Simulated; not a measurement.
TiAu:

```
Au Ti
1.0
     3.32226    0.00000    0.00000
     0.00000    3.32226    0.00000
     0.00000    0.00000    6.10292
Au Ti
2 2
Direct
  0.50000 0.00000 0.63966
  0.00000 0.50000 0.36034
  0.50000 0.00000 0.13550
  0.00000 0.50000 0.86450
```

Measurements of this composition are mostly on another form, of space group No. 51.

Base run:

```yaml
Program: an electronic-structure code
Functional: PBEsol
Potentials_or_basis: built-in PAW
Cutoff: 420 eV
Density_cutoff: 1680 eV
k_mesh: 8 × 8 × 5
Occupations: fermi-dirac, width 0.05 eV
Spin: no spin polarisation
```

Its results: band gap on the k mesh none (metal or under the smearing width); pressure -3.7 GPa; largest force 0.020 eV/Å.

Q: After a change of settings the same cell gave: band gap on the k mesh none (metal or under the smearing width); pressure -8.1 GPa; largest force 0.143 eV/Å. Which change was it?
A. functional from PBEsol to LDA; k mesh from 8 × 8 × 5 to 5 × 5 × 3
B. spin from no spin polarisation to spin-orbit coupling, no magnetisation; potential files from those of the base run to others of the same set
C. functional from PBEsol to r2SCAN; cutoff from 420 eV to 500 eV; density cutoff from 1680 eV to 2000 eV; k mesh from 8 × 8 × 5 to 5 × 5 × 3
D. k mesh from 8 × 8 × 5 to 5 × 5 × 3

A: A.

Caveats: some runs use coarse meshes; the PAW data sets come from PBE, with cores solved anew for the run's functional, which leaves a small shift of forces and pressure; the density of states is complete only up to the lowest level of the last band computed (some runs).

Not every run made on this cell is shown here.

Run times: 8 timed runs behind this (inputs of 4 atoms) needed 2.3 to 99 s of wall time each (median 18 s), on 2 threads of Arm Neoverse V2 or Intel Xeon Platinum 8488C (Sapphire Rapids). Of these: PBEsol band structure, 10 s; PBEsol band structure with spin-orbit coupling, 99 s. This isn't a like-for-like benchmark. The hosts were shared, so the times are rough. The program was a development build.
